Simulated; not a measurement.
Method: DFT PBE, scalar-relativistic, plane waves, PAW. All cells share a 420 eV cutoff and Γ-centred k meshes spaced at most about 0.3 Å⁻¹ (about 0.25 or finer for metals, 2π included). No spin polarisation.

Temperature and zero-point effects are left out.

Question: Which of these relaxed structures of Si2W is the lowest in energy?
A.

Space group I4_1md (No. 109). a = 6.612 Å, b = 6.612 Å, c = 4.528 Å, α = 90.00°, β = 90.00°, γ = 90.00°
```tsv
atom	site	symmetry	x	y	z
Si	8b	.m.	0.6845	0.0000	0.8623
W	4a	2mm.	0.0000	0.5000	0.8417
```

B.

Space group Fd-3m:1 (No. 227). a = 6.829 Å, b = 6.829 Å, c = 6.829 Å, α = 90.00°, β = 90.00°, γ = 90.00°
| atom | site | symmetry | x | y | z |
| --- | --- | --- | --- | --- | --- |
| Si | 16c | .-3m | 0.1250 | 0.1250 | 0.1250 |
| W | 8b | -43m | 0.0000 | 0.0000 | 0.5000 |

Answer: A. The other, B, lies 45 meV/atom higher. Forms: A I4_1md; B cubic Laves (C15) type, Fd-3m. Counting Si atoms around W (those within 1.25 times the shortest such distance or 1.15 times the sum of covalent radii): A has W 6; B has W 12. A holds Si–Si pairs (shortest 2.44 Å); B holds Si–Si bonds in all directions (shortest 2.41 Å). Both come from invented guesses. The lowest form computed isn't among them: it has space group I4/mmm (No. 139), 13.7 Å³/atom, is reached from a cell as deposited in COD and lies 0.82 eV/atom below the best shown. Even the lowest of the cells shown lies +0.48 eV/atom against the elements.

These runs have no spin–orbit coupling, which can matter for W. Cells relaxed within their symmetry can be saddle points. Some types were kept out of the candidates beforehand, so the set may lack a known form.
